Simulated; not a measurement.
Zone-centre phonons of B2O3: input and output

The calculation used an electronic-structure code, DFT LDA, scalar-relativistic, plane waves, PAW.

Launched with:
```bash
dft run input.yaml --threads 2 --pin off --max-ram 6144MiB --backend cpu --events-out ev --progress --plain --runs-dir out
```

Input (bare energies are in eV):
```yaml
crystal:
  lattice:
    - [3.8839051227, -2.2884693456, 0.0]
    - [3.8839051227, 2.2884693456, 0.0]
    - [0.0, 0.0, 4.0973765638]
  atoms:
    - { symbol: B, position: [0.9942948859, 0.6753288054, 0.5676728383] }
    - { symbol: B, position: [0.0057051141, 0.3246711946, 0.0676728383] }
    - { symbol: B, position: [0.6753288054, 0.9942948859, 0.0676728383] }
    - { symbol: B, position: [0.3246711946, 0.0057051141, 0.5676728383] }
    - { symbol: O, position: [0.2461518334, 0.7538481666, 0.4991923765] }
    - { symbol: O, position: [0.7538481666, 0.2461518334, -0.0008076235] }
    - { symbol: O, position: [0.0784562203, 0.3393872627, 0.4190309734] }
    - { symbol: O, position: [0.9215437797, 0.6606127373, 0.9190309734] }
    - { symbol: O, position: [0.3393872627, 0.0784562203, 0.9190309734] }
    - { symbol: O, position: [0.6606127373, 0.9215437797, 0.4190309734] }
basis:
  ecutwfc: 420
kpoints:
  mp_grid: { grid: [6, 6, 6] }
hamiltonian:
  xc: lda
scf:
  occupations: { method: fixed }
output:
  eigenvalues: true
phonons:
  method: dfpt
  dielectric: true
  rigid_motions: translations
  eigenvectors: true
```

Results section of the output:
```
--- Phonons (Γ-DFPT): 9 representative perturbations + reference, on 112 of 216 k-points (Σ response iterations 33) ---
  k mesh reduced under 1 symmetry operation, with k and −k counted as one. Each operation leaves every solved perturbation unchanged. A smaller set is not considered because the run solves the response ...
  ASR residual: 4.532e-5 → 0.000e0 eV/Å²; symmetrization residual: 1.742e-6 eV/Å²
  ASR residual per site (eV/Å²): 5.89e-6 5.89e-6 5.89e-6 5.89e-6 4.53e-5 4.53e-5 9.05e-6 9.05e-6 9.05e-6 9.05e-6
  Γ frequencies (cm⁻¹): 0.00 0.00 0.00 284.80 292.37 326.52 379.13 445.91 516.55 550.01 581.00 587.22 674.95 705.15 714.18 798.75 830.15 832.74 874.13 876.54 887.33 895.09 922.88 969.69 1006.24 1058.37 1123.89 ...
  ε∞ (high-frequency dielectric tensor):
        3.112111     0.000000     0.000000
       -0.000000     2.963068    -0.000000
        0.000000     0.000000     3.010760
  ε⁰ (static dielectric tensor: ions relaxed, cell fixed):
        6.170571    -0.000000     0.000000
       -0.000000     6.044931    -0.000000
        0.000000    -0.000000     6.090616
  ε⁰ − ε∞ (ionic part):
        3.058460    -0.000000     0.000000
       -0.000000     3.081863    -0.000000
        0.000000    -0.000000     3.079856
  softest optical mode at Γ: 284.80 cm⁻¹; the repairs (sum rule, projections) moved no ω² at Γ by more than (1.45 cm⁻¹)²
  Born effective charges Z* (e; rows j = field, columns β = displacement):
    site 0:
         2.86057   -0.18178   -0.11002
         0.13021    2.38932    0.05272
         0.05002    0.02258    2.45523
    site 1:
         2.86057   -0.18178    0.11002
         0.13021    2.38932   -0.05272
        -0.05002   -0.02258    2.45523
    site 2:
         2.86057    0.18178   -0.11002
        -0.13021    2.38932   -0.05272
         0.05002   -0.02258    2.45523
    site 3:
         2.86057    0.18178    0.11002
        -0.13021    2.38932    0.05272
        -0.05002    0.02258    2.45523
    site 4:
        -2.94329   -0.00000   -0.00000
        -0.00000   -1.11069   -0.04528
        -0.00000   -0.02414   -1.09195
    site 5:
        -2.94329   -0.00000   -0.00000
         0.00000   -1.11069    0.04528
        -0.00000    0.02414   -1.09195
    site 6:
        -1.38892   -0.50156   -0.38774
        -0.51637   -1.83398    0.10219
        -0.24210    0.16047   -1.90925
    site 7:
        -1.38892   -0.50156    0.38774
        -0.51637   -1.83398   -0.10219
         0.24210   -0.16047   -1.90925
    site 8:
        -1.38892    0.50156   -0.38774
         0.51637   -1.83398   -0.10219
        -0.24210   -0.16047   -1.90925
    site 9:
        -1.38892    0.50156    0.38774
         0.51637   -1.83398    0.10219
         0.24210    0.16047   -1.90925
  Z* charge neutrality: 1.669e-5 e pre-enforcement
  k-mesh period / interband length: 24.6 Å / 1.06 Å = 23.16 at k = (0.0000, 0.0000, 0.0000), direct gap 8.873 eV — 14 or more, which is no proof of convergence
  optical modes at Γ without the LO–TO term, one row a degenerate level:
      ω (cm⁻¹) modes IR ((D/Å)²/amu)
        284.80      1             0.0133
        292.37      1             0.2575
        326.52      1             0.3793
        379.13      1             0.0000
        445.91      1             0.0305
        516.55      1             2.7483
        550.01      1             0.0000
        581.00      1             0.5711
        587.22      1             5.1938
        674.95      1             0.0000
        705.15      1             9.8008
        714.18      1             1.4530
        798.75      1             3.9493
        830.15      1             0.0000
        832.74      1             0.0322
        874.13      1            63.9953
        876.54      1             0.0000
        887.33      1            18.4998
        895.09      1            63.1248
        922.88      1             0.2662
        969.69      1             0.0000
       1006.24      1            26.8978
       1058.37      1             0.0534
       1123.89      1             3.6699
       1197.44      1             4.7721
       1266.97      1            52.8689
       1267.06      1             0.0000
  optical modes at Γ + LO–TO along q̂ = [1.0000, 0.0000, 0.0000]:
      ω (cm⁻¹) modes IR ((D/Å)²/amu)
        284.80      1             0.0133
        292.37      1             0.2575
        326.52      1             0.3793
        379.13      1             0.0000
        445.91      1             0.0305
        516.55      1             2.7483
        550.01      1             0.0000
        582.69      1             0.0756
        587.22      1             5.1938
        674.95      1             0.0000
        714.18      1             1.4530
        729.44      1             1.3235
        798.75      1             3.9493
        830.15      1             0.0000
        832.79      1             0.0023
        874.13      1            63.9953
        876.54      1             0.0000
        895.09      1            63.1248
        920.41      1             1.7839
        922.88      1             0.2662
        969.69      1             0.0000
       1058.37      1             0.0534
       1083.76      1             7.7596
       1123.89      1             3.6699
       1197.44      1             4.7721
       1267.06      1             0.0000
       1539.16      1            97.7257
  optical modes at Γ + LO–TO along q̂ = [0.0000, 1.0000, 0.0000]:
      ω (cm⁻¹) modes IR ((D/Å)²/amu)
        284.80      1             0.0133
        294.37      1             0.0546
        326.52      1             0.3793
        379.13      1             0.0000
        446.05      1             0.0049
        516.55      1             2.7483
        550.01      1             0.0000
        581.00      1             0.5711
        603.68      1             0.7355
        674.95      1             0.0000
        705.15      1             9.8008
        714.18      1             1.4530
        798.75      1             3.9493
        830.15      1             0.0000
        832.74      1             0.0322
        876.54      1             0.0000
        887.33      1            18.4998
        895.09      1            63.1248
        922.65      1             0.0067
        969.69      1             0.0000
       1006.24      1            26.8978
       1057.96      1             0.1433
       1093.68      1             8.6824
       1197.44      1             4.7721
       1239.97      1            63.8391
       1266.97      1            52.8689
       1267.06      1             0.0000
  optical modes at Γ + LO–TO along q̂ = [0.0000, 0.0000, 1.0000]:
      ω (cm⁻¹) modes IR ((D/Å)²/amu)
        284.90      1             0.0026
        292.37      1             0.2575
        329.09      1             0.0787
        379.13      1             0.0000
        445.91      1             0.0305
        527.40      1             0.4867
        550.01      1             0.0000
        581.00      1             0.5711
        587.22      1             5.1938
        674.95      1             0.0000
        705.15      1             9.8008
        717.10      1             0.1253
        803.71      1             0.1621
        830.15      1             0.0000
        832.74      1             0.0322
        874.13      1            63.9953
        876.54      1             0.0000
        887.33      1            18.4998
        922.88      1             0.2662
        969.69      1             0.0000
       1006.24      1            26.8978
       1058.37      1             0.0534
       1123.89      1             3.6699
       1139.25      1            20.0131
       1266.97      1            52.8689
       1267.06      1             0.0000
       1286.63      1            55.5715
```

It took 6 min on 2 threads of Intel(R) Xeon(R) Processor @ 2.50GHz (Skylake/Cascade Lake) (shared host), peak memory 1.3 GiB.